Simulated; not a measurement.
**Mn2Ga2S5 (P-3m1): equation of state**

An exercise on one series of results from a longer session: the logs are not shown, and one member is left open.

Method: DFT PBE, scalar-relativistic, plane waves, PAW.

The runs add the D3(BJ) dispersion term to the functional named. Spin polarisation is switched off on purpose; where the compound carries moments, volume, stiffness and gap are then not the real material's.

### The starting structure

It takes space group P-3m1 (No. 164, trigonal). The conventional cell has a = 3.550 Å, b = 3.550 Å, c = 14.134 Å, α = 90.00°, β = 90.00°, γ = 120.00°. Around Mn (site symmetry 3m) lie 6 S at 2.25 to 2.41 Å. Ga (site symmetry 3m) has 4 S at 2.24 to 2.32 Å as nearest neighbours. Around S (site symmetry -3m) lie 6 Mn at 2.25 Å. Around S (site symmetry 3m) lie 1 Ga at 2.24 Å and 3 Mn at 2.41 Å. S (site symmetry 3m) has 3 Ga at 2.32 Å as nearest neighbours.

Structure file:

```xyz
9
Lattice="3.5497 0.0000 0.0000 -1.7749 3.0742 0.0000 0.0000 0.0000 14.1342" Properties=species:S:1:pos:R:3 pbc="T T T"
Mn    0.0000    2.0494    6.1494
Mn    1.7749    1.0247    7.9847
Ga    0.0000    2.0494   11.5009
Ga    1.7749    1.0247    2.6333
S     0.0000    0.0000    7.0671
S     0.0000    2.0494    9.2621
S     1.7749    1.0247    4.8721
S     0.0000    2.0494    1.5471
S     1.7749    1.0247   12.5870
```

This cell comes from an earlier session at PBE: 17.138 Å³/atom at 0.00 GPa, on a 8×8×2 mesh.

Volume factors to run: 0.980, 1.020, 0.960, 1.040.

The first run:

File input.yaml:

```yaml
crystal:
  lattice:
    - [3.5259114076, 0.0, 0.0]
    - [-1.7629557038, 3.0535288504, 0.0]
    - [0.0, 0.0, 14.0393051949]
  atoms:
    - { symbol: Mn, position: [0.3333333333, 0.6666666667, 0.4350767099] }
    - { symbol: Mn, position: [0.6666666667, 0.3333333333, 0.5649232901] }
    - { symbol: Ga, position: [0.3333333333, 0.6666666667, 0.8136950797] }
    - { symbol: Ga, position: [0.6666666667, 0.3333333333, 0.1863049203] }
    - { symbol: S, position: [0.0, 0.0, 0.5] }
    - { symbol: S, position: [0.3333333333, 0.6666666667, 0.6552970027] }
    - { symbol: S, position: [0.6666666667, 0.3333333333, 0.3447029973] }
    - { symbol: S, position: [0.3333333333, 0.6666666667, 0.1094606215] }
    - { symbol: S, position: [0.6666666667, 0.3333333333, 0.8905393785] }
basis:
  ecutwfc: 420
  ecutrho_ratio: 4
kpoints:
  mp_grid: { grid: [8, 8, 2] }
hamiltonian:
  xc: pbe
  dispersion: d3bj
scf:
  occupations: { method: gaussian, width: 0.05 }
output:
  forces: true
  stress: true
  eigenvalues: true
relax:
  f_tol: 0.01
  max_steps: 40
  cell: { stress_tol: 0.1, fix: [volume] }
```

On the command line:

```console
$ dft run input.yaml --threads 2 --pin off --max-ram 5120MiB --backend cpu --events-out ev --progress --plain --runs-dir out
```

Among the steps run: At 0.980 of the relaxed volume; Scaling the volume by 1.020; At 0.960 of the relaxed volume; Scaling the volume by 1.040.

One of the session's tables, all rows but one given; the rest of the session is left out.

It belongs to the step «Energy and pressure against volume». 

| volume (Å³/atom) | energy (meV/atom) | pressure (GPa) |
| --- | --- | --- |
| 16.452 | 5.43 | 2.77 |
| 16.795 | ? | ? |
| 17.138 | 0.00 | 0.00 |
| 17.480 | 0.96 | -0.84 |
| 17.823 | 3.33 | -1.31 |

Q: Estimate the row for volume (Å³/atom) = 16.795 from the others.

Worked estimate for «energy (meV/atom)». A straight line through the neighbours (16.452, 5.43) and (17.138, 0.00) gives 5.43 + (0.00 − 5.43) × (16.795 − 16.452) / (17.138 − 16.452) = 2.71; a parabola fitted to 3 rows on both sides gives 1.49.

The run gave: energy (meV/atom): 1.23; pressure (GPa): 1.21. In «energy (meV/atom)» the line misses by +1.48 and the parabola by +0.26.

Run times: 5 of the runs behind this (inputs of 9 atoms) took 24 to 35 s of wall time each (median 25 s), on 2 threads of Arm Neoverse V2. The hosts were shared, so the times are rough. The program was a development build.
